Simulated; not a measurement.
HfPd:

```
Hf Pd
1.0
     3.30558    0.00000    0.00000
     0.00000    3.30558    0.00000
     0.00000    0.00000    3.30558
Hf Pd
1 1
Cartesian
  0.0000 0.0000 0.0000
  1.6528 1.6528 1.6528
```

The cell comes from a database or a generator and needn't be the stable form of this composition.

```yaml
Program: an electronic-structure code
Task: relaxation of cell and atoms
Functional: HSEsol
Potentials_or_basis: built-in PAW
Cutoff: "420 eV (not typed: the program's choice for these potentials)"
k_mesh: 4 × 4 × 4
Occupations: fermi-dirac, width 0.05 eV
Spin: no spin polarisation
```

At the start: volume 18.06 Å³/atom.

**Question.** How do energy, volume and symmetry change on relaxing?

**Answer.** It ends after 4 steps and the volume is 17.61 Å³/atom (-2.5 %); space group Pm-3m (No. 221, to 0.05 Å).

Step by step:
```
step  energy change (eV)  largest force (eV/Å)  volume (Å³)
   1              0.0000                0.0000        36.12
   2             -0.0115                0.0000        35.33
   3             -0.0117                0.0000        35.23
   4             -0.0107                0.0000        35.23
```

Final structure:
```
CELL_PARAMETERS angstrom
3.27814 0.00000 0.00000
0.00000 3.27814 0.00000
0.00000 0.00000 3.27814
ATOMIC_POSITIONS crystal
Hf 0.00000 0.00000 0.00000
Pd 0.50000 0.50000 0.50000
```

Caveat: the k mesh is coarse (spacing up to 0.48 Å⁻¹), so the values aren't converged, least of all with exact exchange; the plane-wave basis is chosen anew once the cell has moved, so the energies of steps on either side of that aren't comparable; the PAW data sets come from PBE, with cores solved anew for the run's functional, which leaves a small shift of forces and pressure.

Timing: the HSEsol cell relaxation behind this (2 atoms in its input) took 49 s of wall time on 2 threads of Intel Xeon Platinum 8488C (Sapphire Rapids), with a peak memory of 0.83 GiB. Launch command: `dft run input.yaml --threads 2 --pin off --max-ram 5632MiB --backend cpu --events-out ev --progress --plain --runs-dir out`. The host was shared, and the program was a development build.
